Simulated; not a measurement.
# GaP under changes of volume

One of the cells (20.236 Å³/atom); the others are scaled copies at fixed shape and fractional positions:

```
Ga P
1.0
     3.84172    0.00000    0.00000
    -1.92086    3.32703    0.00000
     0.00000    0.00000    6.33293
Ga P
2 2
Direct
  0.33333 0.66667 0.00005
  0.66667 0.33333 0.50005
  0.33333 0.66667 0.37395
  0.66667 0.33333 0.87395
```

Measurements of this composition are mostly on another form, of space group No. 216.

```yaml
Program: an electronic-structure code
Functional: PBE
Potentials_or_basis: built-in PAW
Cutoff: "420 eV (not typed: the program's choice for these potentials)"
k_mesh: 8 × 8 × 4
Occupations: fermi-dirac, width 0.05 eV
Spin: no spin polarisation
```

```csv
volume (Å³/atom),energy over the lowest point (meV/atom),pressure (GPa),gap on the mesh (eV),largest force (eV/Å)
19.022,?,?,?,?
19.427,26.50,6.4,1.47,0.018
19.831,12.97,4.3,1.42,0.010
20.236,4.36,2.5,1.37,0.003
20.641,0.19,0.8,1.32,0.004
21.046,0.00,-0.7,1.27,0.010
21.450,3.39,-2.0,1.22,0.016
```

Problem. What does the run at 19.022 Å³/atom give?

Solution. Energy over the lowest point 45.53 meV/atom; pressure 8.7 GPa; gap on the mesh 1.43 eV; largest force 0.027 eV/Å.

Worked out: A Birch-Murnaghan fit of order 3 (a polynomial in V^(-2/3)) to the other rows has its minimum at 20.86 Å³/atom with B0 = V·E''(V) = 77 GPa and B' = 4.5 at fixed shape and positions, which overstates the stiffness. It gives 45.57 meV/atom at 19.022 Å³/atom, against the run's 45.53, and -dE/dV = 8.7 GPa, against 8.7. A straight line through the other rows of the gap, of slope -2.52 eV per unit of ln V, extrapolates to 1.52 eV, against the run's 1.43.

Energies are extrapolated to zero smearing.

A mesh can miss the band edges. Spin-orbit coupling on Ga is left out.

Run times: 7 timed runs behind this (PBE single point; inputs of 4 atoms) took 2.5 to 3.7 s of wall time each (median 2.6 s), on 2 threads of Arm Neoverse V1. Launch command: `dft run input.yaml --threads 2 --pin off --max-ram 5120MiB --backend cpu --events-out ev --progress --plain --runs-dir out`. The hosts were shared, and the program was a development build.
